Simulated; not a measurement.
The system is KNiF3.

```xyz
5
Lattice="4.0000 0.0000 0.0000 0.0000 4.0000 0.0000 0.0000 0.0000 4.0000" Properties=species:S:1:pos:R:3 pbc="T T T"
Ni    2.0000    2.0000    2.0000
K     0.0000    0.0000    0.0000
F     2.0000    0.0000    2.0000
F     0.0000    2.0000    2.0000
F     2.0000    2.0000    0.0000
```

* Program: an electronic-structure code
* Task: relaxation of cell and atoms
* Functional: PBE
* Potentials or basis: built-in PAW
* Cutoff: 420 eV (not typed: the program's choice for these potentials)
* k mesh: 7 × 7 × 7
* Occupations: fermi-dirac, width 0.05 eV
* Spin: collinear spin, ferromagnetic start
* Starting moments: [1.0, 0.0, 0.0, 0.0, 0.0] μB

At the start: volume 12.80 Å³/atom.

How do energy, volume and symmetry change on relaxing?

It ends after 8 steps and the volume is 13.58 Å³/atom (+6.1 %); space group Pm-3m (No. 221, to 0.05 Å); moment 2.00 μB per cell.

Step by step:
```
step  energy change (eV)  largest force (eV/Å)  volume (Å³)
   1              0.0000                0.0000        64.00
   2             -0.0369                0.0000        66.01
   3             -0.0413                0.0000        67.41
   4             -0.0410                0.0000        67.50
   5             -0.0579                0.0000        67.50
   6             -0.0572                0.0000        67.86
   7             -0.0570                0.0000        67.90
   8             -0.0585                0.0000        67.90
```

Final structure:
```
CELL_PARAMETERS angstrom
4.07975 0.00000 0.00000
0.00000 4.07975 0.00000
0.00000 0.00000 4.07975
ATOMIC_POSITIONS crystal
Ni 0.50000 0.50000 0.50000
K 0.00000 0.00000 0.00000
F 0.50000 0.00000 0.50000
F 0.00000 0.50000 0.50000
F 0.50000 0.50000 0.00000
```

Caveat: the plane-wave basis is chosen anew once the cell has moved, so the energies of steps on either side of that aren't comparable; the pressure holds a Pulay correction of +0.5 GPa for the finite cutoff; a cell with one magnetic atom can't hold antiferromagnetic order, which such compounds often take.

Cost: a run of the PBE cell relaxation behind this (5 atoms in its input) took 35 s on 2 threads of Intel Xeon at 2.7 GHz, with a peak memory of 0.43 GiB. Launch command: `dft run input.yaml --threads 2 --pin off --max-ram 5632MiB --backend cpu --events-out ev --progress --plain --runs-dir out`. The host was shared, so the time is rough. The program was a development build.
